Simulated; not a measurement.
A run of the program is set up as follows.

Contents of input.yaml:

```yaml
crystal:
  lattice:
    - [3.0386068135, -1.75031996, 0.0]
    - [3.0386068135, 1.75031996, 0.0]
    - [-2.1154626375, 0.0, 6.0952248674]
  atoms:
    - { symbol: Pb, position: [0.90850841, 0.90850841, 0.7262922] }
    - { symbol: Pb, position: [0.09149159, 0.09149159, 0.2737078] }
hamiltonian:
  xc: pbesol
  pseudopotentials: { kind: paw }
kpoints:
  mp_grid: { grid: [9, 9, 5] }
scf:
  occupations: { method: fermi_dirac, width: 0.05 }
output:
  forces: true
  stress: true
  eigenvalues: true
relax:
  f_tol: 0.01
  max_steps: 40
  cell: { stress_tol: 0.05, p_target: 30.0 }
```

Potentials or basis: built-in PAW.

Command:

```console
$ dft run input.yaml --threads 2 --pin off --max-ram 5632MiB --backend cpu --events-out ev --progress --plain --runs-dir out
```

Q: What does it give for the space group after relaxing (to 0.05 Å)?

A: I4/mmm (No. 139).

Q: What does it give for the relaxed volume?

A: 22.21 Å³/atom.

Q: Predict the band gap on the k mesh.

A: None (metal or under the smearing width).

Final structure:
```
Pb
1.0
     2.69154   -1.57915   -0.47193
     2.69154    1.57915   -0.47193
    -2.82050    0.00000    5.72094
Pb
2
Direct
  0.99996 0.99996 0.74998
  0.00004 0.00004 0.25002
```

Caveat: the volume moved by over 15 %; the PAW data sets come from PBE, with cores solved anew for the run's functional, which leaves a small shift of forces and pressure. The run has no spin-orbit coupling, so splittings on Pb are missing.

Cost: the PBEsol cell relaxation behind this (2 atoms in its input) needed 81 s of wall time on 2 threads of Arm Neoverse V1, with a peak memory of 0.41 GiB. The host was shared, so the time is rough. The program was a development build.
